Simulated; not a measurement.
# Calculated 91Zr nuclear quadrupole resonance for Y2Zr2O7

Cell: a Materials Project structure (computed, not necessarily an observed phase), taken as it stands.

Space group Fd-3m:1 (No. 227); a = 10.6082 Å.

| site | Wyckoff | site symmetry | x | y | z |
| --- | --- | --- | --- | --- | --- |
| Y | 16d | .-3m | 0.1250 | 0.1250 | 0.6250 |
| Zr | 16c | .-3m | 0.3750 | 0.6250 | 0.8750 |
| O9 | 48f | 2.mm | 0.7500 | 0.7500 | 0.0344 |
| O19 | 8b | -43m | 0.0000 | 0.0000 | 0.5000 |

One atom of each set is listed; the run and its k-mesh use a cell of 22 atoms with edges of 7.50, 7.50, 7.50 Å.

The numbers come from a DFT calculation (r2SCAN, plane waves and PAW, scalar-relativistic, 500 eV cutoff, Γ-centred 4×4×4 k-points, Fermi–Dirac smearing 0.02 eV).

91Zr: I = 5/2, Q = -176.0 mb (year-2017 value). Static lattice, zero field.

Problem. Predict the zero-field 91Zr lines of each site.

Solution. For I = 5/2 and η = 0 the lines are 3|C_Q|/20 and twice that; η pulls their ratio below 2.

| site | atoms | V_zz (10²¹ V/m²) | C_Q (MHz) | η | line frequencies (MHz) |
| --- | --- | --- | --- | --- | --- |
| Zr | 4 | 16.44 | -70.0 | 0.00 | 10.5, 21.0 |

An axis of threefold or higher order runs through Zr, so V_zz lies along it and η is zero.

At this cell the r2SCAN pressure is -6 GPa, so with r2SCAN the cell would shrink if it were relaxed. The entry's cell may itself be off. The largest force is 0.3 eV/Å, so the atoms aren't at the calculated equilibrium and relaxing them would move these values. Without spin–orbit coupling (the program notes it for Zr) the gradients can shift by some per cent, and by up to a factor of two, as the program warns.

Timing: the run behind this (22 atoms in its input) needed 81 s of wall time on one thread of Arm Neoverse V1. The command was `dft run input.yaml --threads 1 --pin off --max-ram 2560MiB --backend cpu --events-out ev --progress --plain --runs-dir out`. The host was shared, so the time is rough. The program was a development build.
